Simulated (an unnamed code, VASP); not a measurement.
# HfS in VASP and in the unnamed code

INCAR

```
SYSTEM = HfS
PREC     = Accurate       ! precision mode
ENCUT    = 520            ! plane-wave cutoff, eV
EDIFF    = 1E-6           ! SCF threshold, eV
ISMEAR   = 0              ! smearing method
SIGMA    = 0.15           ! smearing width, eV
LREAL    = .False.        ! projectors in reciprocal space
LASPH    = .True.         ! aspherical terms in the spheres
NELM     = 100            ! most SCF steps
ALGO     = Fast           ! electronic algorithm
ISIF     = 2              ! what is computed and relaxed
LWAVE    = .False.        ! write WAVECAR
LCHARG   = .False.        ! write CHGCAR
GGA      = PS             ! functional
NBANDS   = 15             ! bands
```

Contents of KPOINTS:

```
Automatic mesh
0
Gamma
  18 18 16
  0 0 0
```

File POSCAR:

```
HfS
1.0
    3.3851959966      0.0000000000      0.0000000000
   -1.6925979983      2.9316657298      0.0000000000
    0.0000000000      0.0000000000      3.4292359600
Hf S
1 1
Direct
    0.0000000000      0.0000000000      0.0000000000
    0.6666666667      0.3333333333      0.5000000000
```

Input for the unnamed code:

```yaml
crystal:
  lattice:
    - [3.3851959966, 0.0, 0.0]
    - [-1.6925979983, 2.9316657298, 0.0]
    - [0.0, 0.0, 3.42923596]
  atoms:
    - { symbol: Hf, position: [0.0, 0.0, 0.0] }
    - { symbol: S, position: [0.6666666667, 0.3333333333, 0.5] }
basis:
  ecutwfc: 420
kpoints:
  mp_grid: { grid: [18, 18, 16] }
hamiltonian:
  xc: pbesol
scf:
  occupations: { method: gaussian, width: 0.15 }
output:
  forces: true
  stress: true
  eigenvalues: true
```

The cell comes from a database or a generator and needn't be the stable form of this composition.

Alike in both runs: task single point; functional PBEsol; k mesh 18 × 18 × 16; occupations gaussian, width 0.15 eV; no spin polarisation.

|  | VASP | unnamed code |
| --- | --- | --- |
| version | VASP 6.6.1 | unnamed code |
| potentials or method | VASP PAW PBE potentials, release 64 (Hf_pv, S) | scalar-relativistic, plane waves, PAW |
| plane-wave cutoff (eV) | 520 | 420 |
| valence electrons in the cell | 16 | 32 |

```csv
,VASP,unnamed code,unnamed code less VASP
gap on the k mesh at the Fermi level (eV),none,none,-
pressure (GPa),-4.0,-3.5,+0.51
largest component of the traceless stress (GPa),0.13,0.10,-0.032
```

A gap of «none» marks a metal or a gap that the smearing closes. The functional is the same, so the differences come from potentials, cutoffs and numerics. The two sets of potentials don't hold the same shells in valence.

Caveats: the PAW data sets were made with another functional, which shifts forces and pressure a little (VASP). The runs have no spin-orbit coupling, so splittings on Hf are missing.

Time and hardware:

|  | VASP | unnamed code |
| --- | --- | --- |
| wall time | not given | 23 s |
| run on | 1 core | 1 thread |
| processor | AMD EPYC 9R14 (Zen 4) | not recorded |
| launch command | `mpirun -np 1 vasp_std > vasp.out` | `dft run input.yaml --threads 1 --pin off --max-ram 1228MiB --backend cpu --events-out ev --progress --plain --runs-dir out` |

Each run was timed once on a host shared with other jobs, which can slow it. A time includes anything else that the run computed. The unnamed code was a development build.
